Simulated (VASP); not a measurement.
AlH3: single point with PBEsol

Crystal: AlH3.

```
Al H
1.0
     2.17054    1.25316    3.92406
    -2.17054    1.25316    3.92406
     0.00000   -2.50633    3.92406
Al H
2 6
Cartesian
  0.0000 0.0000 5.8861
  0.0000 0.0000 0.0000
  -0.7530 1.2021 4.9051
  1.4176 0.0510 4.9051
  0.6646 1.2532 6.8671
  -1.4176 -0.0510 6.8671
  0.7530 -1.2021 6.8671
  -0.6646 -1.2532 4.9051
```

The cell comes from a database or a generator and needn't be the stable form of this composition.

```json
{"Program": "VASP 6.6.1", "Task": "single point", "Functional": "PBEsol", "Potentials or basis": "VASP PAW PBE potentials, release 64 (Al, H)", "Cutoff": "520 eV", "k mesh": "9 × 9 × 9", "Occupations": "gaussian, width 0.5 eV", "Spin": "no spin polarisation", "Further INCAR settings": "ALGO = Normal; EDIFF = 1e-06; NBANDS = 16"}
```

```
Pressure               : -0.1 GPa
Band gap on the k mesh : 2.39 eV, indirect (least direct gap 2.52 eV)
```

Levels at points of the mesh, in eV from the valence-band top:
| k point | band 2 | band 3 | band 4 | band 5 | band 6 | band 7 | band 8 | band 9 | band 10 | band 11 |
| --- | --- | --- | --- | --- | --- | --- | --- | --- | --- | --- |
| (0.00, 0.00, 0.00) | -2.44 | -1.47 | -1.47 | -0.13 | -0.13 | 2.39 | 5.65 | 5.72 | 5.72 | 7.02 |

It took 29 s on 1 thread of Intel(R) Xeon(R) 6975P-C (Granite Rapids), on a shared host, peak memory 0.23 GiB.

Caveat: the PAW data sets were made with another functional, which shifts forces and pressure a little; an odd mesh through Γ misses points on the zone boundary, where band edges often lie.
